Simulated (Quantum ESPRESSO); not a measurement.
## BiBrO: dielectric tensor and Born charges under several settings

```
CELL_PARAMETERS angstrom
3.91600 0.00000 0.00000
0.00000 3.91600 0.00000
0.00000 0.00000 8.07700
ATOMIC_POSITIONS crystal
Bi 0.50000 0.00000 0.84600
Bi 0.00000 0.50000 0.15400
Br 0.50000 0.00000 0.34700
Br 0.00000 0.50000 0.65300
O 0.50000 0.50000 0.00000
O 0.00000 0.00000 0.00000
```

All runs used Quantum ESPRESSO 7.5; potentials PseudoDojo 0.4.1 SR PBEsol standard; given cell; no spin polarisation; cutoff 1143 eV; occupations smeared at first, fixed for the response.

| level | k mesh (s: shifted) | pressure (GPa) | ε∞ (diagonal) | Born charge of atom 1 (e) | sum of the Born charges (e) |
| --- | --- | --- | --- | --- | --- |
| PBEsol | 2 × 2 × 2s | ? | ? | ? | ? |
| PBEsol | 4 × 4 × 2s | 0.4 | 7.36, 7.36, 5.63 | 4.89 | 0.07 |
| PBEsol | 6 × 6 × 4s | 0.4 | 7.50, 7.50, 5.62 | 4.91 | 0.01 |

Question: What stands in the row left open?

Answer: Pressure 0.2 GPa; ε∞ 8.48, 8.48, 5.48; Born charge of atom 1 4.95 e; sum of the Born charges -0.57 e.

Caveats: some runs use coarse meshes.

For the row left open. Caveat: the k mesh is coarse (spacing up to 0.80 Å⁻¹), so the values aren't converged; the mesh is thin for the dielectric tensor, Born charges and intensities, which usually come out too large; the Born charges break their sum rule by 0.57 e, a sign of too thin a mesh.

Time and hardware: 3 timed runs behind this (inputs of 6 atoms) took 4 to 49 min of wall time each, on one thread of Intel Xeon at 2.5 GHz (Skylake/Cascade Lake). The hosts were shared with other jobs.
